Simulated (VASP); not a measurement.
Runs of VASP 6.6.1 on BPO4. It takes space group I-4 (No. 82, tetragonal). Conventional cell: a = 4.332 Å, b = 4.332 Å, c = 6.640 Å, α = 90.00°, β = 90.00°, γ = 90.00°. P (site symmetry -4) has 4 O at 1.54 Å as nearest neighbours. O (site symmetry 1) has 1 B at 1.44 Å and 1 P at 1.54 Å as nearest neighbours. B (site symmetry -4) is surrounded by 4 O at 1.44 Å. 

| task | level | potentials or basis | cell | cutoff (eV) | smearing | gap on the mesh (eV) | pressure (GPa) | relaxed volume (Å³/atom) | largest force (eV/Å) |
| --- | --- | --- | --- | --- | --- | --- | --- | --- | --- |
| relaxation of cell and atoms | PBE | VASP PAW PBE potentials, release 64 (P, O, B) | relaxed | 600 | fermi-dirac 0.05 eV | (b) | 0.0 | 10.97 | - |
| band structure | PBEsol | VASP PAW PBE potentials, release 64 (P, O, B) | as given | 520 | fermi-dirac 0.05 eV | 7.37 | - | - | - |
| band structure | PBE | VASP PAW PBE potentials, release 64 (P, O, B) | as given | 520 | fermi-dirac 0.05 eV | 7.48 | 7.7 | - | 1.42 |
| band structure | RPBE | VASP PAW PBE potentials, release 64 (P, O, B) | as given | 520 | fermi-dirac 0.05 eV | 7.70 | 11.4 | - | (a) |
| relaxation of cell and atoms | PBEsol | VASP PAW PBE potentials, release 64 (P, O, B) | relaxed | 600 | fermi-dirac 0.05 eV | 7.34 | 0.1 | 10.60 | 0.01 |
| relaxation of cell and atoms | LDA | VASP PAW LDA potentials, release 64 (P, O, B) | relaxed | 600 | fermi-dirac 0.05 eV | 7.48 | 0.1 | 10.23 | - |
| single point | PBE | VASP PAW PBE potentials, release 64 (P, O, B) | as given | 520 | gaussian 0.011 eV | 7.48 | 7.7 | - | 1.42 |
| band structure | LDA | VASP PAW LDA potentials, release 64 (P, O, B) | as given | 520 | fermi-dirac 0.05 eV | 7.25 | (c) | - | 1.47 |

Alike in all rows: no spin polarisation; k mesh 9 × 9 × 9.

**Question.** Estimate the missing entries.

**Answer.** (a) 1.53; (b) 7.28; (c) -1.5.

Caveats: an odd mesh through Γ misses points on the zone boundary, where band edges often lie (some runs); the PAW data sets were made with another functional, which shifts forces and pressure a little (some runs); forces of over 1 eV/Å show positions far from the minimum, so gaps and moduli don't describe the material at rest (some runs).

Timing: 8 timed runs behind this (inputs of 6 atoms) needed 89 s to 13 min of wall time each (median 3 min), on one MPI rank of Intel Xeon 6975P-C (Granite Rapids). Of these: PBE band structure, 89 s; LDA band structure, 98 s; PBEsol band structure, 2.8 min; RPBE band structure, 3.3 min; LDA cell relaxation, 9.9 min; PBE cell relaxation, 13 min. Launch command: `mpirun -np 1 vasp_std > vasp.out`. This isn't a like-for-like benchmark. The hosts were shared with other jobs, which can slow a run.
